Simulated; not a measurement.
Runs of the program on BaMn2P2. The structure is tetragonal, space group I4/mmm (No. 139). Conventional cell: a = 4.037 Å, b = 4.037 Å, c = 13.061 Å, α = 90.00°, β = 90.00°, γ = 90.00°. Around Ba (site symmetry 4/mmm) lie 8 P at 3.41 Å and 8 Mn at 3.84 Å. Mn (site symmetry -4m2) is surrounded by 4 P at 2.46 Å. P (site symmetry 4mm) has 4 Mn at 2.46 Å as nearest neighbours.

```csv
level,gap on the mesh (eV),pressure (GPa),moment (μB),relaxed volume (Å³/atom)
BLYP+D4,none,0.0,2.84,(b)
BLYP,-,0.0,2.93,(a)
RPBE+D3(BJ),none,0.0,1.41,14.21
PBEsol,none,0.0,2.72,(c)
```

Alike in all rows: task relaxation of cell and atoms; potentials or basis built-in PAW; spin collinear, ferromagnetic start; cell relaxed; k mesh 9 × 9 × 9; cutoff (eV) 420; smearing fermi-dirac 0.05 eV.

Question: Estimate the missing entries.

Answer: (a) 19.69; (b) 18.53; (c) 17.74.

Caveats: the plane-wave basis is chosen anew once the cell has moved, so the energies of steps on either side of that aren't comparable; only a ferromagnetic start was run, and an antiferromagnetic order may lie lower in energy; the PAW data sets come from PBE, with cores solved anew for the run's functional, which leaves a small shift of forces and pressure; pairwise dispersion overbinds metals, which lowers pressure and volume (some runs); the volume moved by over 15 % (some runs); the volume moved by -13 % from the deposited cell, more than functionals usually miss (some runs); the volume moved by -33 % from the deposited cell, more than functionals usually miss (some runs).

A k mesh can miss the band edges, and the runs leave out spin-orbit coupling on Ba.

A gap of «none» marks a metal or a gap under the smearing width.

Runs at the PBE level aren't shown here.

Wall-clock times with 5 atoms in the input: BLYP cell relaxation, 4.5 min; BLYP+D4 cell relaxation, 5.4 min; PBEsol cell relaxation, 6.2 min; RPBE+D3(BJ) cell relaxation, 10 min. They ran on 2 threads of Intel Xeon at 2.5 GHz (Skylake/Cascade Lake). Launch command: `dft run input.yaml --threads 2 --pin off --max-ram 5632MiB --backend cpu --events-out ev --progress --plain --runs-dir out`. The times give a sense of scale, and aren't a controlled comparison. The hosts were shared with other jobs. The program was a development build.
